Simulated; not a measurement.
**AlIr: equation of state with PBEsol**

AlIr:

```
CELL_PARAMETERS angstrom
2.99455 0.00000 0.00000
0.00000 2.99455 0.00000
0.00000 0.00000 2.99455
ATOMIC_POSITIONS crystal
Ir 0.50000 0.50000 0.50000
Al 0.00000 0.00000 0.00000
```

The cell comes from a database or a generator and needn't be the stable form of this composition.

```
Program             : unnamed code
Task                : equation of state
Functional          : PBEsol
Potentials or basis : all-electron LAPW, scalar-relativistic
Basis error allowed : 0.0005 eV/atom
k mesh              : 9 × 9 × 9
Occupations         : fermi-dirac, width 0.05 eV
Spin                : no spin polarisation
```

| Quantity | Value |
| --- | --- |
| Equilibrium volume | 13.34 Å³/atom |
| Bulk modulus | 246 GPa |
| Pressure derivative of the bulk modulus | 4.6 |

Energy against volume, from the lowest point:
```csv
volume (Å³/atom),energy (meV/atom)
12.621,32.98
12.890,12.30
13.158,1.66
13.427,0.00
13.695,6.36
13.964,19.88
14.232,39.81
```

All runs of the series together: 68 s on 1 thread of Arm Neoverse V2 (shared host).

Spin-orbit coupling is left out, which matters for the levels of Ir.
